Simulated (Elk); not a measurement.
## Core levels of Zn

```
CELL_PARAMETERS angstrom
-1.56904 1.56904 1.56904
1.56904 -1.56904 1.56904
1.56904 1.56904 -1.56904
ATOMIC_POSITIONS crystal
Zn 0.00000 0.00000 0.00000
```

Structure from Materials Project entry mp-2647117 (possibly hypothetical), not relaxed further.

Theory: DFT, PBE, all-electron APW+lo, Dirac cores, scalar-relativistic bands (Elk 11.2.3 with local patches).

The runs use a Γ-centred 13×13×13 k mesh, Fermi–Dirac smearing of 0.0816 eV, R·Kmax = 8 on the mean sphere radius, lmax = 10, no spin polarisation; no run of a second program bears this one out, and levels, gaps and moments can depend on Elk's basis and start.

Levels are Kohn–Sham eigenvalues in eV below the Fermi level. Cores are solved by the Dirac equation on point nuclei, without Breit or QED terms; the bands are scalar-relativistic. These are initial-state values: measured binding energies are usually larger (except deep s levels of the heaviest atoms), while splittings and shifts carry over better.

Zn (sphere radius 2.36 bohr, 28.82 e inside): 1s 9520.8, 2s 1155.41, 2p1/2 1017.19, 2p3/2 993.31, 3s 126.58

**Question.** What are the spin–orbit splittings of the core shells of Zn?

**Answer.** 2p 23.9 eV.

Shifts from these values (positive: deeper below the Fermi level) under changes of the run:

```tsv
change	Zn 1s (eV)	Zn 3s (eV)
functional revPBE	?	+0.12
volume scaled by 0.97	+0.08	+0.09
functional AM05	-17.20	?
volume scaled by 0.9405	+0.17	+0.19
volume scaled by 1.06	-0.14	-0.15
volume scaled by 0.94	+0.17	+0.20
volume scaled by 0.98	+0.05	+0.06
volume scaled by 1.01	-0.02	-0.03
volume scaled by 1.04	-0.09	-0.11
volume scaled by 0.96	+0.11	+0.12
volume scaled by 0.99	+0.03	+0.03
volume scaled by 1.02	-0.05	-0.05
```

**Question.** Fill in "Zn 3s (eV)" for the row "functional AM05".

**Answer.** -0.60.

**Question.** What belongs in the row "functional revPBE", column "Zn 1s (eV)"?

**Answer.** +0.77.

Cost: 13 timed runs behind this took 8.7 to 19 s of wall time each (median 9.5 s), on one thread of various Arm Neoverse and Intel Xeon processors (where recorded). Some hosts were shared with other jobs.
